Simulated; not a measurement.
Runs of the program on HgS. Symmetry: F-43m, No. 216, cubic system. Conventional cell: a = 5.852 Å, b = 5.852 Å, c = 5.852 Å, α = 90.00°, β = 90.00°, γ = 90.00°. Hg (site symmetry -43m) is surrounded by 4 S at 2.53 Å. S (site symmetry -43m) has 4 Hg at 2.53 Å as nearest neighbours. Measurements of this composition are mostly on another form, of space group No. 152.

```csv
task,level,cell,k mesh,cutoff (eV),smearing,gap on the mesh (eV),pressure (GPa),relaxed volume (Å³/atom)
phonons,PBEsol,as given,6 × 6 × 6,267,fermi-dirac 0.05 eV,none,-,-
relaxation of cell and atoms,revPBE,relaxed,8 × 8 × 8,-,fermi-dirac 0.05 eV,-,0.0,27.74
single point,LDA,as given,8 × 8 × 8,249,gaussian 0.05 eV,none,-1.3,-
relaxation of cell and atoms,BLYP+D4,relaxed,8 × 8 × 8,-,fermi-dirac 0.05 eV,-,0.0,26.69
band structure,PBEsol,as given,8 × 8 × 8,249,fermi-dirac 0.05 eV,-,(a),-
band structure,LDA,as given,8 × 8 × 8,249,fermi-dirac 0.05 eV,-,-1.3,-
```

Alike in all rows: potentials or basis all-electron LAPW, scalar-relativistic; no spin polarisation; basis error allowed 0.001 eV/atom.

Problem. Fill in the values left out.

Solution. (a) 0.8.

Caveats: spin-orbit coupling is left out, which moves the levels of the heavy elements (some runs); the k mesh is thin for a metal, which can move the energy by tens of meV per atom (some runs); a metal's response needs a denser mesh (some runs); the volume moved by +11 % from the deposited cell, more than functionals usually miss (some runs).

A k mesh can miss the band edges, and the runs leave out spin-orbit coupling on Hg.

A gap of «none» marks a metal or a gap under the smearing width.

Runs at the PBE level aren't shown here.

Wall times: LDA single point (2 atoms), 26 s; PBEsol band structure (2 atoms), 36 s; LDA band structure (2 atoms), 36 s; BLYP+D4 cell relaxation (2 atoms), 56 s; revPBE cell relaxation (2 atoms), 87 s; PBEsol phonon run, 96 s. They ran on one thread of Intel Xeon at 2.5 GHz (Skylake/Cascade Lake). Launch command: `dft run input.yaml --threads 1 --pin off --max-ram 3072MiB --backend cpu --events-out ev --progress --plain --runs-dir out`. This isn't a like-for-like benchmark. The hosts were shared with other jobs. The program was a development build.
